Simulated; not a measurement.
# Single run: BaBrF

Run with:

```bash
dft run input.yaml --threads 1 --pin off --max-ram 2560MiB --backend cpu --events-out ev --progress --plain --runs-dir out
```

The input file (plane waves):

```yaml
crystal:
  lattice:
    - [4.507744, 0.0, 0.0]
    - [0.0, 4.507744, 0.0]
    - [0.0, 0.0, 7.440577]
  atoms:
    - { symbol: Ba, position: [0.25, 0.25, 0.1911] }
    - { symbol: Ba, position: [0.75, 0.75, 0.8089] }
    - { symbol: Br, position: [0.25, 0.25, 0.6497] }
    - { symbol: Br, position: [0.75, 0.75, 0.3503] }
    - { symbol: F, position: [0.75, 0.25, 0.0] }
    - { symbol: F, position: [0.25, 0.75, 0.0] }
  symmetry: { tolerance: 0.0003 }
kpoints:
  mp_grid: { grid: [4, 4, 3], shift: [0, 0, 0] }
magnetization:
  spin_polarized: false
scf:
  occupations: { method: fermi_dirac }
hamiltonian:
  pseudopotentials: { kind: paw }
  xc: pbe
  dispersion: d4
basis:
  ecutwfc: 420
output:
  forces: true
  stress: true
  eigenvalues: true
```

Origin of the cell: a database entry, scaled a little.

The smearing width isn't typed, so it takes its default of 0.1 eV.

Output (shortened):

```
Pseudopotentials: kind: paw
Pseudopotential: Ba, paw, valence charge 10, recommended cutoff 420 eV (normal), Ba.paw
Pseudopotential: Br, paw, valence charge 7, recommended cutoff 420 eV (normal), Br.paw
Pseudopotential: F, paw, valence charge 7, recommended cutoff 420 eV (normal), F.paw
Functional definition: PBE
  exchange = pbe_x(kappa = kappa, mu = beta*pi^2/3)
  correlation = pbe_c(beta = beta)
Crystal: 6 atoms, lattice volume = 151.191 Å³
Basis set: ecut = 420 eV, 2977 PW (Γ), exchange–correlation on 64×64×100 points (8 copies of the dense FFT grid, shifted against one another)
Bands: 30, of which v1, the nominal top of the filled ones, is band 24 counted from 1 (23 counted from 0)
Symmetry: 16 space group operations
Space group: P4/nmm (ITA 129), of the structure as read, at distance tolerance 1.6e-3 Å
[… 7 lines left out …]
Initial density: superposition of atomic densities (neutral atoms: chi_scale 0, normalization atom), corrected by the library's trained network
Functional: x = pbe(κ = 0.804, μ = 0.219515), c = pbe(β = 0.066725)
SCF iter   1: F=—  HF=-19096.466087 eV  Δρ=7.92e-4  dr2=7.94e-4
SCF iter   2: F=—  HF=-19096.467749 eV  Δρ=8.10e-4  dr2=6.62e-4
SCF iter   3: F=—  HF=-19096.467760 eV  Δρ=3.58e-4  dr2=1.28e-4
SCF iter   4: F=—  HF=-19096.468013 eV  Δρ=9.38e-5  dr2=7.26e-6
SCF iter   5: F=—  HF=-19096.468106 eV  Δρ=4.01e-5  dr2=2.18e-6
SCF iter   6: F=—  HF=-19096.468106 eV  Δρ=1.30e-5  dr2=2.98e-7
SCF iter   7: F=-19096.468106 eV  HF=-19096.468106 eV  Δρ=2.80e-6  dr2=1.50e-8
SCF 1 converged in 7 iterations: F = -19096.468106 eV  dr2 = 1.50e-8
SCF converged after 7 iterations
Free energy (F): -19096.468106 eV
Harris-Foulkes:  -19096.468106 eV  (|F-HF|=1.04e-8)
Internal energy: -19096.468106 eV  (E = F + TS)
E sigma→0 (E₀):  -19096.468106 eV
Fermi energy:    7.437845 eV
--- Per-component energies (eV) ---
  E_band       = -162.011030
  E_kinetic    = 1020.976954
  E_local      = -2539.592850  (includes V_loc(G=0)·N_el)
  E_nonlocal   = 401.032947
  E_hartree    = 935.360448
  E_xc         = -1029.299949
  E_vxc        = -688.709592  (∫ρ·V_xc dr)
  E_paw        = -15345.528756  (= ΣΔE_a)
  E_vpaw       = -226.439399  (= ΣTr[D̂ρ^β])
  E_aug_tail   = 0.004127  (compensation charges beyond the density's cutoff)
  E_ewald      = -2538.281714
  E_disp       = -1.139312  (pairwise vdW)
  E_smearing   = -0.000000  (= −TS)
  Σ components = -19096.468106   (vs F -19096.468106, Δ=0.00e0)
--- Forces (eV/Å), atoms counted from 1 ---
  atom   1  Ba     0.000000     0.000000     0.068753
  atom   2  Ba     0.000000     0.000000    -0.068753
  atom   3  Br     0.000000     0.000000    -0.059626
  atom   4  Br     0.000000     0.000000     0.059626
  atom   5  F      0.000000     0.000000     0.000000
  atom   6  F      0.000000     0.000000     0.000000
  max |Σ_I F_I| component: 3.47e-17 eV/Å
--- Stress (GPa, compression-positive) ---
        0.247356       0.000000       0.000000
        0.000000       0.247356       0.000000
        0.000000       0.000000       0.385302
  P = ⅓ Tr σ = 0.2933 GPa (2.933 kbar)
```

The run took 3.3 s on 1 thread of Arm Neoverse V2 (shared host), peak memory 0.38 GiB, from the program's own first density.
